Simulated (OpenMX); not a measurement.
A run of OpenMX 3.8.5 is set up as follows.

The input LiPd.dat:

```
System.CurrrentDirectory             ./
System.Name                          LiPd
DATA.PATH                            ./DFT_DATA13
level.of.stdout                      1
level.of.fileout                     0
Species.Number                       2
<Definition.of.Atomic.Species
  Pd  Pd7.0-s3p2d2           Pd_PBE13
  Li  Li8.0-s3p2             Li_PBE13
Definition.of.Atomic.Species>

Atoms.Number                         2
Atoms.SpeciesAndCoordinates.Unit     FRAC
<Atoms.SpeciesAndCoordinates
    1  Pd    0.3333333333    0.6666666667    0.5000000000   8.000  8.000
    2  Li    0.0000000000    0.0000000000    0.0000000000   1.500  1.500
Atoms.SpeciesAndCoordinates>

Atoms.UnitVectors.Unit               Ang
<Atoms.UnitVectors
     2.7673000000    0.0000000000    0.0000000000
    -1.3836500000    2.3965520999    0.0000000000
     0.0000000000    0.0000000000    4.1306000000
Atoms.UnitVectors>

scf.XcType                           GGA-PBE
scf.SpinPolarization                 off
scf.ElectronicTemperature            580.226
scf.energycutoff                     400.0
scf.maxIter                          100
scf.EigenvalueSolver                 band
scf.Kgrid                            11 11 7
scf.Mixing.Type                      rmm-diisk
scf.Init.Mixing.Weight               0.05
scf.Min.Mixing.Weight                0.001
scf.Max.Mixing.Weight                0.3
scf.Mixing.History                   25
scf.Mixing.StartPulay                8
scf.criterion                        1.0e-8
scf.stress.tensor                    on
MD.Type                              nomd
```

Potentials or basis: OpenMX 2013 PBE set, Pd7.0-s3p2d2, Li8.0-s3p2, grid cutoff 400 Ry.

Run with:

```console
$ openmx LiPd.dat -nt 1 > LiPd.std
```

Estimate the band gap on the k mesh.

none (metal or under the smearing width).

What does it give for the Mulliken charges?

Pd -0.05; Li +0.05 e.

What does it give for the pressure?

4.4 GPa.

Forces in eV/Å, atoms in the order of the input:
```
Pd   0.000 -0.011  0.000
Li   0.000  0.011  0.000
```

Caveat: the basis of atomic orbitals isn't converged, which shifts pressures, moduli and gaps.

Cost: the PBE single point behind this (2 atoms in its input) took 1.8 min (wall time) on one thread of Arm Neoverse V1. The host was shared with other jobs.
